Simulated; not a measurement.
ZrO2:

```xyz
12
Lattice="5.1487 0.0000 0.0000 0.0000 5.2023 0.0000 -0.8478 0.0000 5.2552" Properties=species:S:1:pos:R:3 pbc="T T T"
Zr    0.8210    2.3946    3.7259
Zr    3.0560    4.9958    4.1568
Zr    3.4799    2.8077    1.5293
Zr    1.2449    0.2065    1.0983
O    -0.3601    0.8766    4.4474
O     4.2372    3.4777    3.4353
O     4.6611    4.3257    0.8077
O     0.0637    1.7246    1.8199
O     1.4816    3.8710    5.1459
O     2.3954    1.2699    2.7369
O     2.8193    1.3313    0.1093
O     1.9055    3.9324    2.5183
```

Base run:

| Property | Result |
| --- | --- |
| Program | unnamed code |
| Functional | BLYP |
| Potentials or basis | built-in PAW |
| Cutoff | 420 eV (not typed: the program's choice for these potentials) |
| k mesh | 5 × 5 × 5 |
| Occupations | fermi-dirac, width 0.05 eV |
| Spin | no spin polarisation |

Its results: band gap on the k mesh 3.74 eV, indirect (least direct gap 3.79 eV); pressure 11.3 GPa; largest force 0.156 eV/Å.

Problem. The run is repeated on the same cell with these changes: functional from BLYP to PBE. What comes out?

Solution. Band gap on the k mesh 3.69 eV, indirect (least direct gap 3.75 eV); pressure 4.9 GPa; largest force 0.139 eV/Å.

PBE binds more tightly than BLYP, so the same cell stands under less pressure.

Caveats: the PAW data sets come from PBE, with cores solved anew for the run's functional, which leaves a small shift of forces and pressure (some runs).

Wall time of the runs with 12 atoms in the input: PBE band structure, 21 s; BLYP band structure, 23 s. They ran on 4 threads of Intel Xeon at 2.7 GHz. Launch command: `dft run input.yaml --threads 4 --pin off --max-ram 11264MiB --backend cpu --events-out ev --progress --plain --runs-dir out`. The times give a sense of scale, and aren't a controlled comparison. The hosts were shared with other jobs. The program was a development build.
